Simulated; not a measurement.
Crystal: YTe.

```
CELL_PARAMETERS angstrom
0.00000 3.04000 3.04000
3.04000 0.00000 3.04000
3.04000 3.04000 0.00000
ATOMIC_POSITIONS crystal
Te 0.00000 0.00000 0.00000
Y 0.50000 0.50000 0.50000
```

Base run:

```yaml
Program: an electronic-structure code
Functional: PBEsol
Potentials_or_basis: all-electron LAPW, scalar-relativistic
Cutoff: 188 eV (chosen from the basis error)
Basis_error_allowed: 0.001 eV/atom
k_mesh: 8 × 8 × 8
Occupations: fermi-dirac, width 0.05 eV
Spin: no spin polarisation
```

Its results: pressure 0.1 GPa.

The run is repeated on the same cell with these changes: functional from PBEsol to r2SCAN. What comes out?

Pressure 3.1 GPa.

Of two timed runs behind this (inputs of 2 atoms), the shorter took 13 s of wall time and the longer 17 s, on one thread of Arm Neoverse V2. The hosts were shared, and the program was a development build.
